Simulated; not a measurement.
# Au: equation of state with PBE

Crystal: Au.

```
Au
1.0
     0.00000    2.03500    2.03500
     2.03500    0.00000    2.03500
     2.03500    2.03500    0.00000
Au
1
Cartesian
  0.0000 0.0000 0.0000
```

| Property | Result |
| --- | --- |
| Program | unnamed code |
| Task | equation of state |
| Functional | PBE |
| Potentials or basis | built-in PAW large core |
| Cutoff | 420 eV |
| Density cutoff | 1680 eV |
| k mesh | 11 × 11 × 11 |
| Occupations | fermi-dirac, width 0.05 eV |
| Spin | no spin polarisation |

- Equilibrium volume: 17.95 Å³/atom (rough: see the caveat)
- Bulk modulus: 141 GPa (rough)

Energy against volume, from the lowest point:
```
volume (Å³/atom)  energy (meV/atom)
          15.843             144.30
          16.181              96.98
          16.518              60.55
          16.855              33.71
          17.192              15.33
          17.529               4.39
          17.866               0.00
```

All runs of the series together: 2.2 s on 2 threads of INTEL(R) XEON(R) PLATINUM 8581C CPU @ 2.30GHz (Emerald Rapids), on a shared host.

Caveat: the minimum lies near or beyond the end of the volumes run; this set keeps more shells in the core, which shifts pressures and gaps. Spin-orbit coupling is left out, which matters for the levels of Au.
